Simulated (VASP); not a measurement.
# CrCuO2 (R-3m) in VASP: single point with LDA

Aim: the single point of CrCuO2 with LDA.

Everything below comes from runs of VASP 6.6.1. Logs are shortened: lines on timing, memory, paths and dates and some standing lists are left out, and cuts for length are marked.

### Step 1. The cell of the first run

It takes space group R-3m (No. 166, trigonal). Conventional cell: a = 2.973 Å, b = 2.973 Å, c = 17.100 Å, α = 90.00°, β = 90.00°, γ = 120.00°. Cr (site symmetry -3m) has 6 O at 1.99 Å within 2.6 Å. Cu (site symmetry -3m) has 2 O at 1.85 Å within 2.4 Å. O (site symmetry 3m) has 1 Cu at 1.85 Å and 3 Cr at 1.99 Å within 2.4 Å.

### Step 2. Single point, LDA, collinear spin, ferromagnetic start

INCAR reads:

```
ALGO = Normal ; EDIFF = 1E-6
ENCUT = 600 ; GGA = CA
GGA_COMPAT = False ; ISIF = 2
ISMEAR = -1 ; ISPIN = 2
LASPH = True ; LCHARG = False
LMAXMIX = 4 ; LORBIT = 11
LREAL = False ; LWAVE = False
MAGMOM = 3 1 0 0 ; NBANDS = 30
NELM = 200 ; PREC = Accurate
SIGMA = 0.05
```

KPOINTS reads:

```
k-points
0
Gamma
  8 8 8
```

POSCAR reads:

```
CrCuO2
1.0
    1.4867000000      0.8583466452      5.7000000000
   -1.4867000000      0.8583466452      5.7000000000
    0.0000000000     -1.7166932904      5.7000000000
Cr Cu O
1 1 2
Direct
    0.5000000000      0.5000000000      0.5000000000
    0.0000000000      0.0000000000      0.0000000000
    0.1079200000      0.1079200000      0.1079200000
    0.8920800000      0.8920800000      0.8920800000
```

Potentials or basis: VASP PAW LDA potentials, release 64 (Cr_pv, Cu, O).

Command:

```console
$ cat potpaw_LDA.64/Cr_pv/POTCAR potpaw_LDA.64/Cu/POTCAR potpaw_LDA.64/O/POTCAR > POTCAR
$ mpirun -np 1 vasp_std > vasp.out
```

OUTCAR:

```text
EDIFF = 1E-6
   ENCUT = 600
   GGA = CA
   ISIF = 2
   ISMEAR = -1
   ISPIN = 2
   LASPH = True
   LORBIT = 11
   LREAL = False
   NELM = 200
   PREC = Accurate

 ion  position               nearest neighbor table
   1  0.500  0.500  0.500-   3 1.99   4 1.99   3 1.99   3 1.99   4 1.99   4 1.99
   2  0.000  0.000  0.000-   3 1.85   4 1.85
   3  0.108  0.108  0.108-   2 1.85   1 1.99   1 1.99   1 1.99
   4  0.892  0.892  0.892-   2 1.85   1 1.99   1 1.99   1 1.99

  LATTYP: Found a trigonal (rhomboedric) cell.
 ALAT       =     5.9529014651
 COS(alpha) =     0.8752561078

  Lattice vectors:

 A1 = (   1.4867000000,   0.8583466452,   5.7000000000)
 A2 = (  -1.4867000000,   0.8583466452,   5.7000000000)
 A3 = (   0.0000000000,  -1.7166932904,   5.7000000000)

Analysis of symmetry for initial positions (statically):
=====================================================================
 Subroutine PRICEL returns:
 Original cell was already a primitive cell.

 Routine SETGRP: Setting up the symmetry group for a
 trigonal (rhombohedral) supercell.

 Subroutine GETGRP returns: Found 12 space group operations
 (whereof 12 operations were pure point group operations)
 out of a pool of 12 trial point group operations.

The static configuration has the point symmetry D_3d.

Analysis of symmetry for dynamics (positions and initial velocities):
=====================================================================
 Subroutine PRICEL returns:
 Original cell was already a primitive cell.

 Routine SETGRP: Setting up the symmetry group for a
 trigonal (rhombohedral) supercell.

 Subroutine GETGRP returns: Found 12 space group operations
 (whereof 12 operations were pure point group operations)
 out of a pool of 12 trial point group operations.

The dynamic configuration has the point symmetry D_3d.

Analysis of structural, dynamic, and magnetic symmetry:
=====================================================================
 Subroutine PRICEL returns:
 Original cell was already a primitive cell.

 Routine SETGRP: Setting up the symmetry group for a
 trigonal (rhombohedral) supercell.

 Subroutine GETGRP returns: Found 12 space group operations
 (whereof 12 operations were pure point group operations)
 out of a pool of 12 trial point group operations.

The overall configuration has the point symmetry D_3d.

 Subroutine INISYM returns: Found 12 space group operations
 (whereof 12 operations are pure point group operations),
 and found     1 'primitive' translations

----------------------------------------------------------------------------------------

                                     Primitive cell

  volume of cell :      43.6428

  direct lattice vectors                    reciprocal lattice vectors
     1.486700000  0.858346645  5.700000000     0.336315329  0.194171746  0.058479532
    -1.486700000  0.858346645  5.700000000    -0.336315329  0.194171746  0.058479532
     0.000000000 -1.716693290  5.700000000     0.000000000 -0.388343492  0.058479532

  length of vectors
     5.952901465  5.952901465  5.952901465     0.392721941  0.392721941  0.392721941

  position of ions in fractional coordinates (direct lattice)
     0.500000000  0.500000000  0.500000000
     0.000000000  0.000000000  0.000000000
     0.107920000  0.107920000  0.107920000
     0.892080000  0.892080000  0.892080000

  ion indices of the primitive-cell ions
   primitive index   ion index
                 1           1
                 2           2
                 3           3
                 4           4

----------------------------------------------------------------------------------------

 KPOINTS: k-points

Automatic generation of k-mesh.
 Grid dimensions read from file:
 generate k-points for:    8    8    8

 Generating k-lattice:

  Cartesian coordinates                     Fractional coordinates (reciprocal lattice)
     0.042039416  0.024271468  0.007309942     0.125000000 -0.000000000  0.000000000
    -0.042039416  0.024271468  0.007309942    -0.000000000  0.125000000  0.000000000
     0.000000000 -0.048542936  0.007309942     0.000000000  0.000000000  0.125000000

  Length of vectors
     0.049090243  0.049090243  0.049090243

  Shift w.r.t. Gamma in fractional coordinates (k-lattice)
     0.000000000  0.000000000  0.000000000

 Subroutine IBZKPT returns following result:
 ===========================================

 Found     65 irreducible k-points:

 Following reciprocal coordinates:
            Coordinates               Weight
  0.000000  0.000000  0.000000      1.000000
  0.125000  0.000000  0.000000      6.000000
  0.250000  0.000000  0.000000      6.000000
  0.375000  0.000000  0.000000      6.000000
  0.500000  0.000000  0.000000      3.000000
  0.125000  0.125000  0.000000      6.000000
[... 16 lines left out ...]
  0.250000  0.125000  0.125000      6.000000
  0.375000  0.125000  0.125000      6.000000
 [... further k-points ...]
   k-points           NKPTS =     65   k-points in BZ     NKDIM =     65   number of bands    NBANDS=     30
   number of dos      NEDOS =    301   number of ions     NIONS =      4
   total plane-waves  NPLWV = 110592
   dimension x,y,z NGX =    48 NGY =   48 NGZ =   48
   dimension x,y,z NGXF=    96 NGYF=   96 NGZF=   96
   ions per type =               1   1   2
   NGX,Y,Z   is equivalent  to a cutoff of  13.40, 13.40, 13.40 a.u.
   NGXF,Y,Z  is equivalent  to a cutoff of  26.81, 26.81, 26.81 a.u.
 SYSTEM =  unknown system
   PREC   = accura    normal or accurate (medium, high low for compatibility)
   ISTART =      0    job   : 0-new  1-cont  2-samecut
   ICHARG =      2    charge: 1-file 2-atom 10-const
   ISPIN  =      2    spin polarized calculation?
   LNONCOLLINEAR =      F non collinear calculations
   LSORBIT =      F    spin-orbit coupling
   LASPH  =      T    aspherical Exc in radial PAW
   ENCUT  =  600.0 eV  44.10 Ry    6.64 a.u.  11.89 11.89 11.89*2*pi/ulx,y,z
   NELM   =    200;   NELMIN=  2; NELMDL= -5     # of ELM steps
   EDIFF  = 0.1E-05   stopping-criterion for ELM
   LREAL  =      F    real-space projection
   EDIFFG = 0.1E-04   stopping-criterion for IOM
   NSW    =      0    number of steps for IOM
   IBRION =     -1    ionic relax: 0-MD 1-quasi-New 2-CG
   NFREE  =      0    steps in history (QN), initial steepest desc. (CG)
   ISIF   =      2    stress and relaxation
   ISYM   =      2    0-nonsym 1-usesym 2-fastsym
   POTIM  = 0.5000    time-step for ionic-motion
   TEBEG  =    0.0;   TEEND  =   0.0 temperature during run
   PSTRESS=    0.0 pullay stress
   NELECT =      35.0000    total number of electrons
   NUPDOWN=      -1.0000    fix difference up-down
   EMIN   =  10.00;   EMAX   =-10.00  energy-range for DOS
   EFERMI =   0.00;   METHOD = LEGACY
   ISMEAR =    -1;   SIGMA  =   0.05  broadening in eV -4-tet -1-fermi 0-gaus
   EFERMI_NEDOS =   21; number of points for ismear=-14 and -15
   IALGO  =     38    algorithm
   IMIX   =      4    mixing-type and parameters
     AMIX     =   0.40;   BMIX     =  1.00
     AMIX_MAG =   1.60;   BMIX_MAG =  1.00
  volume/ion in A,a.u.               =      10.91        73.63
  Fermi-wavevector in a.u.,A,eV,Ry     =   1.520992  2.874257 31.475925  2.313415
  Thomas-Fermi vector in A             =   2.629767
   LORBIT       =     11    0 simple, 1 ext, 2 COOP (PROOUT), +10 PAW based schemes
   GGA     = CA    functional components
   LHFCALC =     F    Hartree Fock is set to
   AEXX    =    0.0000 exact exchange contribution
   IVDW    =     0    specifies the selected vdW correction
   LEPSILON=     F    determine dielectric tensor
   LRPA    =     F    only Hartree local field effects (RPA)
 spin polarized calculation
  energy-cutoff  :      600.00
  volume of cell :       43.64
 maximum number of plane-waves:      1474
   NGX = 23   NGY = 23   NGZ = 23

 number of electron      34.9999997 magnetization       2.9999134

 Free energy of the ion-electron system (eV)
  ---------------------------------------------------
  ext. energy  EPLUGINS =         0.00000000
  ---------------------------------------------------
  free energy    TOTEN  =       -32.16070139 eV

  energy without entropy =      -32.16066605  energy(sigma->0) =      -32.16068372

 E-fermi :   6.3167     XC(G=0): -12.1147

 val. band max:        5.9473509565   @ k =  -0.3750   0.3750   0.0000
 cond. band min:       6.6057905548   @ k =   0.5000   0.0000   0.0000
 fundamental gap:      0.6584395982
 Fermi energy:         6.3167317916

 spin component 1

 k-point     1 :       0.0000    0.0000    0.0000
  band No.  band energies     occupation
      1     -38.0749      1.00000
      2     -38.0146      1.00000
      3     -38.0146      1.00000
      4     -14.2876      1.00000
      5     -12.7177      1.00000
      6      -2.5776      1.00000
[... 21 lines left out ...]
     28      22.7156      0.00000
     29      23.4569      0.00000

 k-point     2 :       0.1250    0.0000    0.0000
  band No.  band energies     occupation
      1     -38.0697      1.00000
      2     -38.0435      1.00000
      3     -38.0209      1.00000
      4     -14.1274      1.00000
      5     -12.7358      1.00000
      6      -2.3563      1.00000
[... 21 lines left out ...]
     28      21.3457      0.00000
     29      21.6010      0.00000

 k-point     3 :       0.2500    0.0000    0.0000
  band No.  band energies     occupation
      1     -38.1130      1.00000
      2     -38.0567      1.00000
      3     -38.0362      1.00000
      4     -13.7192      1.00000
      5     -12.7851      1.00000
      6      -1.7987      1.00000
[... 638 lines left out ...]
      5     -12.7816      1.00000
      6      -2.1873      1.00000
[... 21 lines left out ...]
     28      21.5085      0.00000
     29      21.5160      0.00000

 k-point    24 :       0.3750    0.1250    0.1250
  band No.  band energies     occupation
      1     -38.1130      1.00000
      2     -38.0568      1.00000
      3     -38.0362      1.00000
      4     -13.6756      1.00000
      5     -12.8421      1.00000
      6      -1.6166      1.00000
[... 21 lines left out ...]
     28      19.7607      0.00000
     29      19.8617      0.00000

 [... further k-points ...]

 spin component 2

 k-point     1 :       0.0000    0.0000    0.0000
  band No.  band energies     occupation
      1     -35.3950      1.00000
      2     -35.3748      1.00000
      3     -35.3748      1.00000
      4     -14.1579      1.00000
      5     -12.6278      1.00000
      6      -2.2682      1.00000
[... 21 lines left out ...]
     28      23.1918      0.00000
     29      23.6455      0.00000

 k-point     2 :       0.1250    0.0000    0.0000
  band No.  band energies     occupation
      1     -35.4090      1.00000
      2     -35.3883      1.00000
      3     -35.3821      1.00000
      4     -13.9989      1.00000
      5     -12.6451      1.00000
      6      -2.0560      1.00000
[... 21 lines left out ...]
     28      21.7046      0.00000
     29      21.9306      0.00000

 k-point     3 :       0.2500    0.0000    0.0000
  band No.  band energies     occupation
      1     -35.4905      1.00000
      2     -35.3995      1.00000
      3     -35.3722      1.00000
      4     -13.5954      1.00000
      5     -12.6921      1.00000
      6      -1.5301      1.00000
[... 638 lines left out ...]
      5     -12.6909      1.00000
      6      -1.8838      1.00000
[... 21 lines left out ...]
     28      21.6432      0.00000
     29      21.9986      0.00000

 k-point    24 :       0.3750    0.1250    0.1250
  band No.  band energies     occupation
      1     -35.4905      1.00000
      2     -35.3995      1.00000
      3     -35.3722      1.00000
      4     -13.5511      1.00000
      5     -12.7494      1.00000
      6      -1.3529      1.00000
[... 21 lines left out ...]
     28      19.9993      0.00000
     29      20.2772      0.00000

 [... further k-points ...]

 [bands above 29 left out]

------------------------ aborting loop because EDIFF is reached ----------------------------------------

  FORCE on cell =-STRESS in cart. coord.  units (eV):
  Direction    XX          YY          ZZ          XY          YZ          ZX
  --------------------------------------------------------------------------------------
  -------------------------------------------------------------------------------------
  Total       -2.1808873     -2.1808873     -3.4071438     -0.0000000     -0.0000000      0.0000000
  in kB      -80.0629618    -80.0629618   -125.0802928     -0.0000000     -0.0000000      0.0000000
  external PRESSURE =     -95.0687388 kB  Pullay stress =       0.0000000 kB

 VOLUME and BASIS-vectors are now :
 -----------------------------------------------------------------------------
  energy-cutoff  :      600.00
  volume of cell :       43.64
      direct lattice vectors                 reciprocal lattice vectors
     1.486700000  0.858346645  5.700000000     0.336315329  0.194171746  0.058479532
    -1.486700000  0.858346645  5.700000000    -0.336315329  0.194171746  0.058479532
     0.000000000 -1.716693290  5.700000000     0.000000000 -0.388343492  0.058479532

 POSITION                                       TOTAL-FORCE (eV/Angst)
 -----------------------------------------------------------------------------------
      0.00000      0.00000      8.55000         0.000000      0.000000     -0.000000
      0.00000      0.00000      0.00000        -0.000000     -0.000000     -0.000000
      0.00000      0.00000      1.84543        -0.000000     -0.000000      0.106824
      0.00000      0.00000     15.25457        -0.000000     -0.000000     -0.106824
 -----------------------------------------------------------------------------------
    total drift:                                0.000000      0.000000     -0.000000

  FREE ENERGIE OF THE ION-ELECTRON SYSTEM (eV)
  ---------------------------------------------------
  free  energy   TOTEN  =       -32.1607013899 eV

  energy  without entropy=      -32.1606660452  energy(sigma->0) =      -32.16068372

 total charge

# of ion       s       p       d       tot
------------------------------------------
    1        0.294   6.350   4.128  10.772
    2        0.433   0.322   9.217   9.972
    3        1.537   3.477   0.000   5.014
    4        1.537   3.477   0.000   5.014
--------------------------------------------------
tot          3.802  13.625  13.345  30.771

 magnetization (x)

# of ion       s       p       d       tot
------------------------------------------
    1        0.029   0.021   2.744   2.794
    2        0.021   0.010   0.008   0.040
    3       -0.001   0.005   0.000   0.004
    4       -0.001   0.005   0.000   0.004
--------------------------------------------------
tot          0.047   0.041   2.752   2.841
```

It used 1800 s of CPU time on 1 thread of AMD EPYC 7R13 Processor (Zen 3) (shared host).

What came out:

```
Free energy                                           : -32.1607 eV
Pressure                                              : -9.5 GPa
Largest force                                         : 0.107 eV/Å
Band gap on the k mesh                                : 0.66 eV, indirect (least direct gap 0.90 eV)
Net moment                                            : 3.00 μB per cell
Site moments                                          : Cr +2.79; Cu +0.04; O +0.00 μB
Valence electrons inside the program's atomic spheres : Cr 10.77; Cu 9.97; O 5.01
```

Forces on the atoms (eV/Å):
```
Cr   0.000  0.000  0.000
Cu   0.000  0.000  0.000
O    0.000  0.000  0.107
O    0.000  0.000 -0.107
```

Caveat: only a ferromagnetic start was run, and an antiferromagnetic order may lie lower in energy. A k mesh can miss the band edges.
